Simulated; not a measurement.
## LiC: ab initio molecular dynamics

These are results of DFT PBE, scalar-relativistic, plane waves, PAW, not measurements. The runs took a 420 eV cutoff, a shifted (0.5, 0.5, 0.5 steps) 2×2×2 mesh and Fermi–Dirac smearing (0.26 eV). The mesh is coarse. No spin polarisation.

16 atoms, starting at 1.12 times the perfect crystal's volume (space group Immm, the cell as given, not relaxed at this level); Langevin thermostat at 3000 K (friction 0.02 fs⁻¹), fixed cell; 136 steps of 1.5 fs. The run is short and not equilibrated.

First frame:

```xyz
16
Lattice="3.7926 -5.0172 0.0000 3.7926 5.0172 0.0000 -3.7926 0.0000 5.6436" Properties=species:S:1:pos:R:3 pbc="T T T"
Li    3.7926   -2.5086    1.3319
Li    1.8963    0.0000    4.1537
Li    3.7926    2.5086    1.3319
Li   -1.8963    0.0000    4.1537
Li    1.8963    0.0000    1.4899
Li    0.0000    2.5086    4.3117
Li    5.6889    0.0000    1.4899
Li    0.0000   -2.5086    4.3117
C     3.7926   -4.3805    0.0000
C     1.8963   -1.8719    2.8218
C     3.7926    0.6367    0.0000
C     1.8963    3.1453    2.8218
C     3.7926   -0.6367    0.0000
C     1.8963    1.8719    2.8218
C     3.7926    4.3805    0.0000
C     1.8963   -3.1453    2.8218
```

```
Mean temperature over the second half                                                                                                                                                                                                                                                   : 2420 K
Mean pressure over the second half (kinetic part included)                                                                                                                                                                                                                              : 5.2 GPa
Mean potential energy above the perfect crystal (as given, at volume ratio 1; besides heat the difference comes from the volume, 12 % larger, and the crystal's own forces of up to 2.73 eV/Å and pressure of 2.7 GPa; its own run had another smearing, without effect beside its gap) : 364 meV/atom
Mean-square drift of C from first to last step (mean shift of all atoms removed)                                                                                                                                                                                                        : 0.83 Å²
Mean-square drift of Li from first to last step (mean shift of all atoms removed)                                                                                                                                                                                                       : 1.11 Å²
```

Pair distribution functions g(r), second half of the run, up to half the cell's height:

| r (Å) | C-C | C-Li | Li-Li |
| --- | --- | --- | --- |
| 1.05 | 0.0 | 0.0 | 0.0 |
| 1.15 | 0.9 | 0.0 | 0.0 |
| 1.25 | 9.9 | 0.0 | 0.0 |
| 1.35 | 2.3 | 0.0 | 0.0 |
| 1.45 | 0.3 | 0.0 | 0.0 |
| 1.55 | 0.0 | 0.0 | 0.0 |
| 1.65 | 0.0 | 0.3 | 0.0 |
| 1.75 | 0.0 | 0.6 | 0.0 |
| 1.85 | 0.0 | 1.4 | 0.0 |
| 1.95 | 0.0 | 1.5 | 0.0 |
| 2.05 | 0.0 | 1.7 | 0.0 |
| 2.15 | 0.0 | 2.3 | 0.0 |
| 2.25 | 0.0 | 3.0 | 0.2 |
| 2.35 | 0.0 | 2.0 | 1.1 |
| 2.45 | 0.0 | 2.1 | 1.2 |
| 2.55 | 0.0 | 1.6 | 1.7 |

Along the run (potential energy from its first value; pressure with the kinetic part):

| t (fs) | T (K) | ΔE_pot (meV/atom) | P (GPa) |
| --- | --- | --- | --- |
| 0.0 | 2812 | 0.0 | -2.3 |
| 7.5 | 2569 | 74.8 | -1.6 |
| 15.0 | 2196 | 174.6 | 1.1 |
| 22.5 | 2344 | 233.7 | 3.5 |
| 30.0 | 2705 | 281.7 | 4.5 |
| 37.5 | 2699 | 350.0 | 7.1 |
| 45.0 | 2640 | 325.9 | 7.4 |
| 52.5 | 1884 | 336.7 | 6.6 |
| 60.0 | 2116 | 284.9 | 5.1 |
| 67.5 | 1547 | 289.8 | 5.4 |
| 75.0 | 2034 | 290.3 | -0.7 |
| 82.5 | 1903 | 274.2 | 1.0 |
| 90.0 | 2222 | 254.1 | 1.5 |
| 97.5 | 2691 | 207.1 | -2.6 |
| 105.0 | 2408 | 249.8 | 5.5 |
| 112.5 | 2258 | 310.4 | 1.4 |
| 120.0 | 3172 | 289.3 | 5.1 |
| 127.5 | 2366 | 400.0 | 5.1 |
| 135.0 | 2048 | 369.8 | 3.0 |
| 142.5 | 1983 | 379.2 | 7.5 |
| 150.0 | 2111 | 403.5 | -0.6 |
| 157.5 | 2521 | 349.0 | 7.4 |
| 165.0 | 2553 | 355.6 | 5.5 |
| 172.5 | 2862 | 320.7 | 8.4 |
| 180.0 | 2916 | 296.9 | 6.5 |
| 187.5 | 2194 | 386.3 | 4.6 |
| 195.0 | 1986 | 394.1 | 9.9 |
| 202.5 | 2218 | 428.5 | 3.0 |

Cost: 1 run of about 16 core-minutes (earlier runs that led there not counted), on Arm Neoverse N1 (shared hosts).